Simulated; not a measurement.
The system is ZrTiN2.

```xyz
4
Lattice="1.5739 0.9087 5.1182 -1.5739 0.9087 5.1182 0.0000 -1.8174 5.1182" Properties=species:S:1:pos:R:3 pbc="T T T"
Zr    0.0000    0.0000    7.6772
Ti    0.0000    0.0000    0.0000
N     0.0000    0.0000    3.9357
N     0.0000    0.0000   11.4187
```

The cell comes from a database or a generator and needn't be the stable form of this composition.

Base run:

* Program: an electronic-structure code
* Functional: PBEsol
* Potentials or basis: all-electron LAPW, scalar-relativistic
* Cutoff: 302 eV
* Density cutoff: 1207 eV
* Basis error allowed: 0.002 eV/atom
* k mesh: 10 × 10 × 10
* Occupations: fermi-dirac, width 0.05 eV
* Spin: no spin polarisation
* Hubbard terms: Ti d U = 2 eV, Zr d U = 2 eV

Its results: band gap on the k mesh none (metal or under the smearing width); pressure -7.8 GPa; largest force 0.203 eV/Å.

Problem. The run is repeated on the same cell with these changes: hubbard terms from Ti d U = 2 eV, Zr d U = 2 eV to none. What comes out?

Solution. Band gap on the k mesh none (metal or under the smearing width); pressure -10.3 GPa; largest force 0.201 eV/Å.

Caveats: U is the effective U less J, on atomic orbitals that reach past the spheres (some runs); U without spin polarisation on a metal has little footing (some runs).

Not every run made on this cell is shown here.

Run times: of two timed runs behind this (inputs of 4 atoms), the shorter took 35 s of wall time and the longer 44 s, on 2 threads of Arm Neoverse V2. Launch command: `dft run input.yaml --threads 2 --pin off --max-ram 8192MiB --backend cpu --events-out ev --progress --plain --runs-dir out`. The hosts were shared, and the program was a development build.
